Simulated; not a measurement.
Donors, acceptors and traps in SiGe (F-43m)

Plane-wave DFT, PBE, scalar-relativistic PAW potentials, cutoff 420 eV, no spin-orbit coupling; collinear spin where a cell may carry moments. Host SiGe (F-43m)*, Kohn–Sham gap 0.61 eV. Supercells of the given numbers of host atoms, atoms relaxed at the host's cell, one site and start each; cells this small leave errors of tenths of an eV. Charged cells carry image-charge and alignment terms; levels count from the valence band top. A star marks a structure that wasn't matched here to a measured phase, so it may never have been made and needn't be stable; unstarred phases aren't always the most stable ones.

| defect | host atoms | levels between neighbouring charges (eV) |
| --- | --- | --- |
| Al on a Si site (a) | 32 | (+1/0) under the valence top, (0/-1) under the valence top |
| P on a Si site (a) | 32 | (+1/0) 0.46, (0/-1) over the conduction bottom |
| Sn on a Ge site (c) | 32 | (+1/0) under the valence top, (0/-1) over the conduction bottom |

Problem. Which charge does each defect take with the Fermi level 0.1 eV inside either band edge, and what does it do to the carriers?

Solution. A charge q is lowest where E(q) + qE_F is least, so a level marks the Fermi energy at which two charges cost the same; where a level to a lower charge lies under the one before it, the charge between is skipped.
- Al on a Si site (a): -1 near the valence top, -1 near the conduction bottom; acceptor with its level within 0.2 eV of the valence band or below it (partly filled band).
- P on a Si site (a): +1 near the valence top, 0 near the conduction bottom; donor with its level within 0.2 eV of the conduction band or above it (partly filled band).
- Sn on a Ge site (c): 0 near the valence top, 0 near the conduction bottom; neutral across this gap.

Where marked, a charge state leaves a partly filled band, of the host or of a defect level that is degenerate or spread by the small cell, so the level is doubtful. Only the charges computed compete, so others of either sign may be missing and a defect may be amphoteric. A level outside the gap means that the carrier costs less in a host band than on the defect. Shallow levels can't be resolved in cells this small, and a functional that widens the gap moves the band edges away from deep levels, so a level near an edge here may be deep in the real crystal.

Cost: about 35 core-minutes for the runs cited.